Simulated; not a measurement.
# HgF: stress in a strained cell, part 2 of 2

Aim: deform HgF (zz strain of -2 %) and compute stress, forces and field gradients with LAPW, PAW and all-electron datasets made for the crystal.

DFT PBEsol; a database cell (COD). «Crystal datasets» are all-electron PAW datasets made for this crystal. The steps go on from the part before.

## (5) All-electron PAW on datasets made for the crystal

input.yaml reads:

```yaml
crystal:
  lattice:
    - [-1.83, 1.83, 5.341]
    - [1.83, -1.83, 5.341]
    - [1.83, 1.83, -5.341]
  atoms:
    - { symbol: Hg, position: [0.111, 0.111, 0.0] }
    - { symbol: Hg, position: [0.889, 0.889, 0.0] }
    - { symbol: F, position: [0.323, 0.323, 0.0] }
    - { symbol: F, position: [0.677, 0.677, 0.0] }
kpoints:
  mp_grid: { grid: [10, 10, 10] }
scf:
  occupations: { method: fermi_dirac, width: 0.02 }
hamiltonian:
  xc: pbesol
  pseudopotentials: { kind: all_electron, datasets: crystal }
output:
  forces: true
  stress: true
  eigenvalues: true
  efg: { contact_densities: true }
```

Launch:

```bash
$ dft run input.yaml --threads 1 --pin off --max-ram 4096MiB --backend cpu --events-out ev --progress --plain --runs-dir out
```

What it wrote:

```text
basis.fft_grid_basis auto: the FFT boxes are laid along the combinations [[1, 0, 1], [0, 1, 1], [0, 0, 1]] of the cell's own vectors, 3.660, 3.660 and 5.935 Å long. The dense box has 24×24×40 points. Along the cell's own vectors, as sized, it would have 40×40×40, 2.78 times as many. Of the 16 symmetry operations that the crystal satisfies within crystal.symmetry.tolerance (time reversal apart; of a slab, those that keep its plane) the dense box along the cell's own vectors carries 16, and the one as laid loses 12 of those. basis.fft_grid_basis: typed keeps the cell's own vectors: state it where this run's energies or levels are differenced outside the engine with another run's, or held beside a run that keeps those vectors.
hamiltonian.pseudopotentials.datasets: crystal makes datasets for this crystal and solves the spheres of its atoms anew in each pass: cutoff 380.0 eV, the density's 1520.0 eV; for an error of 0.50 meV an atom under PBE, 2.0 meV for the cell; an energy difference from a run of another recipe may be off by several times the error for the cell, under r2SCAN by more, where some 0.1 meV an atom stays at smaller errors; F in spheres of 1.074 Å, 7 of its electrons in bands; Hg in spheres of 1.185 Å, 12 of its electrons in bands, 8 on its site; only band paths and densities of states list, in semicore columns, the levels of the semicore shells that are solved separately: 5s of Hg, 5p of Hg
Hg: output.efg is read without spin–orbit coupling, which moves field gradients at and beside such atoms by some per cent and up to a factor of two; PAW files take it under magnetization.noncollinear and magnetization.spin_orbit
Engine: dft
Pseudopotentials: kind: all_electron
Pseudopotential: Hg, paw, valence charge 20, recommended cutoff 380 eV (normal), Koelling and Harmon's equation, gaussian nucleus
Pseudopotential: F, paw, valence charge 7, recommended cutoff 380 eV (normal), Koelling and Harmon's equation, gaussian nucleus
Functional definition: PBEsol
  exchange = pbesol_x
  correlation = pbesol_c
Crystal: 4 atoms, lattice volume = 71.546 Å³
Basis set: ecut = 380 eV, 1193 PW (Γ), FFT grids on a1+a3, a2+a3, a3, exchange–correlation on 48×48×80 points (8 copies of the dense FFT grid, shifted against one another)
Bands: 23, of which v1, the nominal top of the filled ones, is band 19 counted from 1 (18 counted from 0)
Symmetry: 16 space group operations
Space group: I4/mmm (ITA 139), of the structure as read, at distance tolerance 4.2e-5 Å
k-points: 102 of 1000
Non-local potential: Hg, projectors of the file, l = 0: 1, l = 1: 1, l = 2: 2
Non-local potential: F, projectors of the file, l = 0: 2, l = 1: 2
PAW form: soft (Blöchl's): semilocal exchange-correlation on the pseudo side does not see the compensation charge
PAW one-centre angular grid: Hg, 590 points (default); XC on its mesh's 1763 points in the sphere
PAW one-centre angular grid: F, 110 points (default); XC on its mesh's 1953 points in the sphere
Initial density: superposition of atomic densities (neutral atoms: chi_scale 0, normalization atom)
Initial wavefunctions: pseudopotential atomic-orbital guess
Functional: x = pbesol(κ = 0.804, μ = 0.12345679012345678), c = pbesol(β = 0.046)
iter 1 solved again at ethr=1.74e-2 eV; its pass at ethr=1.00e-1 eV (dr2=6.60e0 eV) is discarded
SCF iter   1: F=—  HF=-1072791.590105 eV  |F-HF|=—  |Δ(HF+E_count)|=         —  Δρ=8.91e-2  dr2=6.69e0  ethr=1.74e-2  ⟨swp⟩=2.1  Hψ=11794  notcnv=0
preconditioner: auto → none  [insulator: Δε(μ)=1.213 eV  Ē_g=12.231 eV  σ=0.020 eV  W_gap=1.00  n_scr=16 (ndim 8)  ℏωp=27.1 eV  f_vac=0.027  D(μ)=0.00/eV (n_scr^D=0)  ε∞_Penn≈5.9]
SCF iter   2: F=—  HF=-1072790.390950 eV  |F-HF|=—  |Δ(HF+E_count)|=    1.20e0  Δρ=7.72e-2  dr2=3.01e0  ethr=1.74e-2  ⟨swp⟩=3.4  Hψ=6083  notcnv=0  defer=6
iter 3 solved again at ethr=4.91e-4 eV; its pass at ethr=7.92e-3 eV (dr2=1.87e-1 eV) is discarded
SCF iter   3: F=—  HF=-1072789.496053 eV  |F-HF|=—  |Δ(HF+E_count)|=   8.95e-1  Δρ=1.58e-2  dr2=1.92e-1  ethr=4.91e-4  ⟨swp⟩=2.1  Hψ=11694  notcnv=0  defer=8
SCF iter   4: F=—  HF=-1072789.474392 eV  |F-HF|=—  |Δ(HF+E_count)|=   2.17e-2  Δρ=8.91e-3  dr2=9.47e-2  ethr=4.91e-4  ⟨swp⟩=3.5  Hψ=6288  notcnv=0  defer=11
SCF iter   5: F=—  HF=-1072789.447203 eV  |F-HF|=—  |Δ(HF+E_count)|=   2.72e-2  Δρ=3.03e-3  dr2=8.17e-3  ethr=2.49e-4  ⟨swp⟩=3.1  Hψ=5278  notcnv=0  defer=4
SCF iter   6: F=—  HF=-1072789.446803 eV  |F-HF|=—  |Δ(HF+E_count)|=   4.00e-4  Δρ=4.76e-4  dr2=2.02e-4  ethr=2.15e-5  ⟨swp⟩=3.2  Hψ=5571  notcnv=0  defer=5
SCF iter   7: F=—  HF=-1072789.446735 eV  |F-HF|=—  |Δ(HF+E_count)|=   6.81e-5  Δρ=1.90e-4  dr2=2.31e-5  ethr=5.31e-7  ⟨swp⟩=2.8  Hψ=5471  notcnv=0  defer=5
SCF iter   8: F=—  HF=-1072789.446698 eV  |F-HF|=—  |Δ(HF+E_count)|=   3.72e-5  Δρ=1.08e-4  dr2=1.00e-5  ethr=6.07e-8  ⟨swp⟩=3.0  Hψ=4422  notcnv=0  defer=3
SCF iter   9: F=—  HF=-1072789.446695 eV  |F-HF|=—  |Δ(HF+E_count)|=   2.42e-6  Δρ=1.44e-5  dr2=1.30e-7  ethr=2.63e-8  ⟨swp⟩=3.0  Hψ=4800  notcnv=0  defer=2
SCF iter  10: F=-1072789.446695 eV  HF=-1072789.446695 eV  |F-HF|=1.98e-8  |Δ(HF+E_count)|=   1.63e-8  Δρ=3.89e-6  dr2=2.19e-8  ethr=3.42e-10  ⟨swp⟩=3.0  Hψ=5809  notcnv=0  defer=1
SCF 1 converged in 10 iterations: F = -1072789.446695 eV  dr2 = 2.19e-8
  Residual-converged pass: ⟨swp⟩=2.8  Hψ=4368  notcnv=0  max |occ|·‖R‖ = 6.7e-6 eV (tolerance 6.7e-6 eV)  dr2=2.32e-8  dr2_onsite=3.58e-9  max |Δocc| = 4.8e-22
SCF converged after 10 iterations
Free energy (F): -1072789.446695 eV
Harris-Foulkes:  -1072789.446695 eV  (|F-HF|=1.98e-8)
Internal energy: -1072789.446695 eV  (E = F + TS)
E sigma→0 (E₀):  -1072789.446695 eV
Past the cutoff: the bands carry plane waves up to 1.75 times it, of which those up to 1.5 times it add -0.000198 eV an atom, each by itself; the spheres take 0.000211 eV an atom off the energy for waves past 1.75 times it
By the cutoff:   a pressure is off by up to 0.007 GPa (1.2 times the spheres' own share and the shells' term, over an atom's volume, and 0.004 GPa: a bound that held against runs at twice the plane waves)
Past the cutoffs: a stress includes 0.0027 GPa for waves and charges beyond them, in addition to the slope of what the spheres take
In the spheres:  the bands' charges fall short by 9.8e-7 e at most (sound up to 1e-3), those of shells solved beside the bands by 7.5e-7 e (sound up to 5e-4)
Fermi energy:    10.952332 eV
--- Per-component energies (eV) ---
  The terms above E_closure are by the made datasets' own strengths, without shells solved beside the bands.
--- Forces (eV/Å), atoms counted from 1 ---
  atom   1  Hg    -0.00000000    -0.00000000     3.28862618
  atom   2  Hg     0.00000000    -0.00000000    -3.28862618
  atom   3  F      0.00000000     0.00000000    -0.73989384
  atom   4  F     -0.00000000    -0.00000000     0.73989384
  max |Σ_I F_I| component: 7.77e-16 eV/Å
--- Stress (GPa, compression-positive) ---
       -0.600747      -0.000000      -0.000000
       -0.000000      -0.600747       0.000000
       -0.000000       0.000000       8.097357
  P = ⅓ Tr σ = 2.2986 GPa (22.986 kbar)
  It holds what live shells' own plane waves past their cutoff add
--- PAW observables at the nuclei: V_zz in 10²¹ V/m², potentials from the cell's mean, atoms counted from 1 ---
  atom   1  Hg V_zz =   -31.227674   η = 0.0000   by run symmetry: allowed
            electrostatic potential = -16787.200850 V   contact ρ = 14102643.965887 e/Å³
  atom   2  Hg V_zz =   -31.227674   η = 0.0000   by run symmetry: allowed
            electrostatic potential = -16787.200850 V   contact ρ = 14102643.965887 e/Å³
  atom   3  F  V_zz =    +5.903886   η = 0.0000   by run symmetry: allowed
            electrostatic potential = -741.264470 V   contact ρ = 3113.032572 e/Å³
  atom   4  F  V_zz =    +5.903886   η = 0.0000   by run symmetry: allowed
            electrostatic potential = -741.264470 V   contact ρ = 3113.032572 e/Å³
--- Band table (eV; the first three rows and the last of 102) ---
  k-point 0: bands = ["-10.9366", "-10.6043", "3.1616", "4.8526", "4.8526", "5.2780", "5.5973", "5.8302", "5.8302", "5.8522", "6.1856", "6.3839", "6.5070", "6.7700", "7.7477", "8.0975", "8.0975", "8.1678", "8.1678", "13.9166"]
  k-point 1: bands = ["-10.9137", "-10.6118", "3.1784", "4.7884", "4.8268", "5.3332", "5.5279", "5.7025", "5.7038", "5.8972", "6.2331", "6.4343", "6.4676", "6.8278", "7.4266", "8.1006", "8.1680", "8.3504", "8.7514", "14.0580"]
  k-point 2: bands = ["-10.8558", "-10.6338", "3.2193", "4.6130", "4.7708", "5.4128", "5.4250", "5.4837", "5.6079", "6.0165", "6.2058", "6.4701", "6.5382", "6.8804", "7.4937", "8.0852", "8.1527", "8.7392", "9.4365", "14.4151"]
  k-point 101: bands = ["-10.9198", "-10.6154", "3.3467", "4.5489", "4.5489", "5.1933", "5.2085", "5.6899", "5.8234", "5.8990", "6.1358", "6.6159", "6.6159", "7.5992", "7.5992", "8.0443", "8.1266", "8.1266", "9.2385", "11.7124"]
```

It took 41 s on 1 thread of Arm Neoverse V1, shared host; peak memory 1 GiB.

In short: pressure 2.30 GPa; gap on the k mesh 1.60 eV; largest force 3.289 eV/Å; Vzz Hg1 -31.2 (η = 0.00), F3 5.90 (η = 0.00) (10²¹ V/m²).

## (6) Stress and forces compared

Stress (GPa, compression positive):

```
          method     xx     yy    zz    yz    xz    xy
            LAPW  -0.60  -0.60  8.10  0.00  0.00  0.00
             PAW  -0.59  -0.59  8.05  0.00  0.00  0.00
crystal datasets  -0.60  -0.60  8.10  0.00  0.00  0.00
```

Forces (eV/Å):

```
atom  LAPW x  LAPW y  LAPW z  PAW x  PAW y   PAW z  crystal datasets x  crystal datasets y  crystal datasets z
 Hg1   0.000   0.000   3.288  0.000  0.000   3.280               0.000               0.000               3.289
 Hg2   0.000   0.000  -3.288  0.000  0.000  -3.280               0.000               0.000              -3.289
  F3   0.000   0.000  -0.740  0.000  0.000  -0.742               0.000               0.000              -0.740
  F4   0.000   0.000   0.740  0.000  0.000   0.742               0.000               0.000               0.740
```

| method | pressure (GPa) | gap on the k mesh (eV) | largest force (eV/Å) | Vzz Hg1 (10²¹ V/m²) | Vzz F3 (10²¹ V/m²) | SCF cycles, by the record's count |
| --- | --- | --- | --- | --- | --- | --- |
| LAPW | 2.30 | 1.60 | 3.288 | – | – | 10 |
| PAW | 2.29 | 1.60 | 3.280 | -31.79 | 5.94 | 7 |
| crystal datasets | 2.30 | 1.60 | 3.289 | -31.23 | 5.90 | 10 |

## (7) What came out

This closing draws on all 2 parts.

| quantity | value |
| --- | --- |
| pressure | LAPW 2.30, PAW 2.29, crystal datasets 2.30 GPa |
| largest shear or deviatoric stress (LAPW) | 5.80 GPa |

The largest part of the stress beyond the pressure is 5.80 GPa in size, in the zz component; the atoms are carried along and not relaxed. No run of the undeformed cell stands beside it, so pressure and stress hold what the given cell had before the change, as far as its symmetry allows. PAW: stress within 0.05 GPa of LAPW, forces within 9 meV/Å. Crystal datasets: stress within 0.01 GPa of LAPW, forces within 1 meV/Å. Spin-orbit coupling is left out, though the cell holds Hg; in elements this heavy it can shift bands and gaps by tenths of an eV.

These are semilocal Kohn-Sham gaps, which aren't the measured quantity. Such gaps usually fall short of the measured ones; spin-orbit coupling, left out here, narrows gaps with Hg, so the two errors partly cancel.
